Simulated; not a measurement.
CuO: the effect of functional

Crystal: CuO.

```xyz
4
Lattice="2.3446 -1.7134 0.0000 2.3446 1.7134 0.0000 -0.8605 0.0000 5.0594" Properties=species:S:1:pos:R:3 pbc="T T T"
Cu    1.1723    0.8457    0.0000
Cu    0.7420   -0.8457    2.5297
O     2.0724   -0.2841    1.2836
O     1.6421    0.2841    3.8133
```

Alike in all runs:

| Property | Result |
| --- | --- |
| Program | unnamed code |
| Potentials or basis | built-in PAW |
| k mesh | 6 × 6 × 3 |
| Occupations | fermi-dirac, width 0.05 eV |
| Spin | no spin polarisation |

```tsv
functional	cutoff	pressure (GPa)	largest force (eV/Å)
LDA	420 eV (not typed: the program's choice for these potentials)	-9.5	0.77
PBEsol	420 eV (not typed: the program's choice for these potentials)	-2.6	0.73
RPBE	420 eV (not typed: the program's choice for these potentials)	11.3	0.77
revPBE	420 eV (not typed: the program's choice for these potentials)	9.8	0.76
BLYP	420 eV (not typed: the program's choice for these potentials)	12.5	0.76
r2SCAN	500 eV (not typed: the program's choice for these potentials)	?	?
HSE06	420 eV (not typed: the program's choice for these potentials)	0.0	0.68
PBE0	420 eV (not typed: the program's choice for these potentials)	-0.2	0.67
r2SCAN0	500 eV (not typed: the program's choice for these potentials)	-4.3	0.65
```

What does the run with functional r2SCAN give?

Pressure -1.2 GPa; largest force 0.71 eV/Å.

Caveats: all runs use coarse meshes; the run has no spin polarisation; the PAW data sets come from PBE, with cores solved anew for the run's functional, which leaves a small shift of forces and pressure; the thresholds are loose for stress (some runs).

Runs at the PBE level aren't shown here.

Cost: 9 timed runs behind this (inputs of 4 atoms) needed 8 s to 5 min of wall time each (median 11 s), on 2 threads of Arm Neoverse V1. Of these: PBEsol band structure, 8 s; BLYP band structure, 8.4 s; revPBE band structure, 11 s; r2SCAN band structure, 16 s; PBE0 single point, 65 s; HSE06 band structure, 5 min. The times give a sense of scale, and aren't a controlled comparison. The hosts were shared, and the program was a development build.
